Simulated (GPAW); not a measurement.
Runs of GPAW 26.7.0 on I. It takes space group Fmmm (No. 69, orthorhombic). Conventional cell: a = 4.384 Å, b = 4.731 Å, c = 7.820 Å, α = 90.00°, β = 90.00°, γ = 90.00°. Around I (site symmetry mmm) lie 4 I at 3.23 Å. 

```csv
task,level,potentials or basis,spin,cell,cutoff (eV),eigensolver,maxiter,optimizer,fmax,max steps,other keys,gap on the mesh (eV),pressure (GPa),relaxed volume (Å³/atom)
relaxation of cell and atoms,BLYP+D3,"PAW data sets generated in the run's folder for this functional, pw",off,relaxed to 20 GPa,600,davidson,150,LBFGS,0.01 eV/Å,40,-,none,20.0,-
relaxation of cell and atoms,M06-L,"GPAW PAW data sets (gpaw-data 1.2.1), pw",off,relaxed,600,-,150,LBFGS,0.02 eV/Å,60,-,none,0.0,40.07
relaxation of cell and atoms,PBEsol,"PAW data sets generated in the run's folder for this functional, pw",off,relaxed,600,-,150,BFGS,0.02 eV/Å,40,-,none,0.0,(a)
band structure,LDA,"the program's PAW data sets (release 1.2.1) made for this functional, pw","SOC, no magnetisation",as given,600,-,150,-,-,-,-,-,-2.1,-
single point,PBE,"GPAW PAW data sets (gpaw-data 1.2.1), pw",off,as given,700,-,80,-,-,-,"several, not listed",none,0.7,-
```

Alike in all rows: k mesh 7 × 7 × 7; smearing fermi-dirac 0.05 eV.

Problem. Fill in the values left out.

Solution. (a) 38.06.

Caveats: an odd number of electrons without spin polarisation forces a metal (some runs); a magnetic or distorted state may lie lower (some runs); the real-space grid changes only in steps as the cell moves (some runs); the volume moved by over 15 % at a fixed basis, so the end points are rough (some runs); pairwise dispersion overbinds metals, which lowers pressure and volume (some runs); the PAW data sets were made with another functional, which shifts forces and pressure a little (some runs); spin-orbit coupling was added after a scalar SCF, so levels and gaps hold it while energy, forces, pressure and moments don't (some runs).

A k mesh can miss the band edges, and rows without SOC leave out spin-orbit coupling on I.

A gap of «none» marks a metal or a gap under the smearing width.

Wall times: PBE single point, 27 s; LDA band structure, 52 s; BLYP+D3 cell relaxation, 1.8 min; PBEsol cell relaxation, 4.7 min; M06-L cell relaxation, 20 min. They ran on one thread of Arm Neoverse V1 or Intel Xeon 6975P-C (Granite Rapids). The times give a sense of scale, and aren't a controlled comparison. The hosts were shared with other jobs, which can slow a run.
